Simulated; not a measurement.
LiTaO3: reading a single point

```
Li Ta O
1.0
     2.59698    4.49810    0.00000
    -2.59698    4.49810    0.00000
     0.00000   -2.99873    4.62995
Li Ta O
2 2 6
Direct
  0.28080 0.28080 0.84240
  0.78080 0.78080 0.34240
  0.00090 0.00090 0.00270
  0.50090 0.50090 0.50270
  0.11927 0.36370 0.20940
  0.72643 0.11927 0.20940
  0.36370 0.72643 0.20940
  0.22643 0.86370 0.70940
  0.86370 0.61927 0.70940
  0.61927 0.22643 0.70940
```

Method: PBE, no spin polarisation; PAW, plane waves to 420 eV, 6×6×6 Γ-centred mesh, fermi-dirac occupations (width 0.1 eV), atoms fixed.

(1) What is the character of the valence top and the conduction bottom?

(2) Metal or insulator? Give the gap.

(3) Describe some of the short contacts.

(4) How is the charge shared?

Origin: a database entry at a rescaled volume.

## Answers

(1) Within 0.7 eV of the edges, the states project mainly on O p (96 %) below the gap and on Ta d (83 %) and O p (14 %) above it.

(2) The gap is 3.81 eV, indirect (the least direct gap found is 3.82 eV). A semilocal functional usually gives too small a gap.

(3) Ta–O at 1.92 Å: least valence density 1.01 e/Å³ and ELF 0.27 there. Li–O at 2.06 Å: least valence density 0.14 e/Å³ and ELF 0.03 there, a closed-shell (ionic or weak) contact. Both are smooth PAW fields, read partly inside the augmentation spheres.

(4) Bader charges in e: Li +0.90, Ta +2.92, O -1.27. In the mean Ta gives up most and O takes most.

Time and hardware: the run behind this (10 atoms in its input) took 2.2 min (wall time) on one thread (processor not recorded). The program was a development build.
